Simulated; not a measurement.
## YRh: strain and displacement

```yaml
crystal:
  lattice:
    - [3.40700, 0.00000, 0.00000]
    - [0.00000, 3.40700, 0.00000]
    - [0.00000, 0.00000, 3.40700]
  atoms:
    - { symbol: Y, position: [0.50000, 0.50000, 0.50000] }
    - { symbol: Rh, position: [0.00000, 0.00000, 0.00000] }
```

Atom numbers follow the list: Y1, Rh2.

The cell is COD entry 2310893, as deposited and not checked against the literature; nothing was relaxed.

Method: DFT, PBEsol, all-electron LAPW, scalar-relativistic.

The runs use a Γ-centred 11×11×11 k mesh, Fermi–Dirac smearing of 0.05 eV, basis error target 1 meV/atom, no spin polarisation.

The unchanged cell is at -2.46 GPa.

In a metal, stresses and small energies carry noise from the k mesh.

x, y and z are the Cartesian axes of the cell as listed; fractional coordinates follow a strain, and an engineering shear is twice the off-diagonal strain component.

One change gave: energy change under 1 meV/atom; stress change (xx, yy, zz, yz, xz, xy) 0.03, 0.03, 0.03, 0.39, 0.39, 0.39 GPa, compression positive. Which change was it?
A. equal xy, yz and zx engineering shear strains of -2 %
B. equal xy, yz and zx engineering shear strains of -1 %
C. equal xy, yz and zx engineering shear strains of +2 %
D. equal xy, yz and zx engineering shear strains of +1 %

B. For equal xy, yz and zx engineering shear strains of -2 %: energy change +3 meV/atom; stress change (xx, yy, zz, yz, xz, xy) 0.11, 0.11, 0.11, 0.81, 0.81, 0.81 GPa, compression positive. For equal xy, yz and zx engineering shear strains of +1 %: energy change under 1 meV/atom; stress change (xx, yy, zz, yz, xz, xy) 0.03, 0.03, 0.03, -0.37, -0.37, -0.37 GPa, compression positive. For equal xy, yz and zx engineering shear strains of +2 %: energy change +3 meV/atom; stress change (xx, yy, zz, yz, xz, xy) 0.10, 0.10, 0.10, -0.71, -0.71, -0.71 GPa, compression positive.

Timing: 5 timed runs behind this (inputs of 2 atoms) took 16 to 41 s of wall time each (median 40 s), on one thread of Arm Neoverse V2 or Intel Xeon 6975P-C (Granite Rapids). Launch command: `dft run input.yaml --threads 1 --pin off --max-ram 3072MiB --backend cpu --events-out ev --progress --plain --runs-dir out`. The hosts were shared with other jobs. The program was a development build.
